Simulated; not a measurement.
Runs of the program on Yb. It takes space group Fm-3m (No. 225, cubic). The conventional cell has a = 5.486 Å, b = 5.486 Å, c = 5.486 Å, α = 90.00°, β = 90.00°, γ = 90.00°. Yb (site symmetry m-3m) has 12 Yb at 3.88 Å as nearest neighbours.

```csv
level,potentials or basis,cutoff (eV),basis error allowed,pressure (GPa),moment (μB)
PBEsol,all-electron PAW datasets made for the crystal,280,-,-3.3,0.00
LDA,"all-electron LAPW, scalar-relativistic",171,0.001 eV/atom,(a),0.00
PBEsol,"all-electron LAPW, scalar-relativistic",171,0.001 eV/atom,-3.3,0.00
PBEsol,"all-electron LAPW, inner shells corrected to Dirac's equation",171,0.001 eV/atom,-3.3,0.00
PBEsol,"all-electron LAPW, non-relativistic",125,0.001 eV/atom,1.4,0.00
r2SCAN,"all-electron LAPW, scalar-relativistic",171,0.001 eV/atom,-2.4,0.00
```

Alike in all rows: task band structure; spin collinear, ferromagnetic start; cell as given; k mesh 8 × 8 × 8; smearing fermi-dirac 0.05 eV.

Question: Fill in the values left out.

Answer: (a) -4.4.

Caveats: an open f shell can end in a state above the lowest; the starting moments weren't kept; relativity is left out, which matters for the heavier elements (some runs).

Runs at the PBE level aren't shown here.

Wall times: LDA band structure, 4.5 s on 2 threads of AMD EPYC 9R45 (Zen 5); r2SCAN band structure, 16 s on 2 threads of AMD EPYC 9R45 (Zen 5); PBEsol band structure (4 runs), 10 to 21 s each on 2 threads of Intel Xeon Platinum 8259CL (Skylake/Cascade Lake). The times give a sense of scale, and aren't a controlled comparison. The hosts were shared, and the program was a development build.
